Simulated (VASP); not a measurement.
NdTe:

```
Nd Te
1.0
     0.00000    3.13100    3.13100
     3.13100    0.00000    3.13100
     3.13100    3.13100    0.00000
Nd Te
1 1
Cartesian
  0.0000 0.0000 0.0000
  3.1310 3.1310 3.1310
```

```yaml
Program: VASP 6.6.1
Task: relaxation of cell and atoms
Functional: PBE
Potentials_or_basis: VASP PAW PBE potentials, release 64 (Nd, Te)
Cutoff: 600 eV
k_mesh: 5 × 5 × 5
Occupations: fermi-dirac, width 0.05 eV
Spin: collinear spin, ferromagnetic start
Starting_moments: "[3.0, 0.0] μB"
```

At the start: pressure 4.7 GPa; volume 30.69 Å³/atom.

**Question.** Where does the relaxation end?

**Answer.** Over 9 steps the energy falls by 39.3 meV/atom and the volume is 33.65 Å³/atom (+9.6 %); space group Fm-3m (No. 225, to 0.05 Å); moment 3.82 μB per cell.

The path:
| step | energy change (eV) | largest force (eV/Å) | pressure (GPa) | volume (Å³) |
| --- | --- | --- | --- | --- |
| 1 | 0.0000 | 0.0000 | 4.70 | 61.39 |
| 2 | -0.0683 | 0.0000 | -1.26 | 69.74 |
| 3 | -0.0785 | 0.0000 | 0.12 | 67.27 |
| 4 | -0.0785 | 0.0000 | -0.17 | 67.48 |
| 5 | -0.0785 | 0.0000 | 0.11 | 67.15 |
| 6 | -0.0786 | 0.0000 | -0.11 | 67.36 |
| 7 | -0.0785 | 0.0000 | 0.18 | 67.25 |
| 8 | -0.0786 | 0.0000 | -0.03 | 67.32 |
| 9 | -0.0786 | 0.0000 | 0.00 | 67.31 |

Final structure:
```
CELL_PARAMETERS angstrom
0.00000 3.22858 3.22858
3.22858 0.00000 3.22858
3.22858 3.22858 0.00000
ATOMIC_POSITIONS crystal
Nd 0.00000 0.00000 0.00000
Te 0.50000 0.50000 0.50000
```

Caveat: the magnetic or orbital state may not be the lowest; without U or exact exchange the f levels are misplaced, which can close gaps and shift moments and volumes.

Timing: the PBE cell relaxation behind this (2 atoms in its input) needed 12 min of wall time on one MPI rank of Intel Xeon Platinum 8175M (Skylake/Cascade Lake). Command: `mpirun -np 1 vasp_std > vasp.out`. The host was shared with other jobs, which can slow a run.
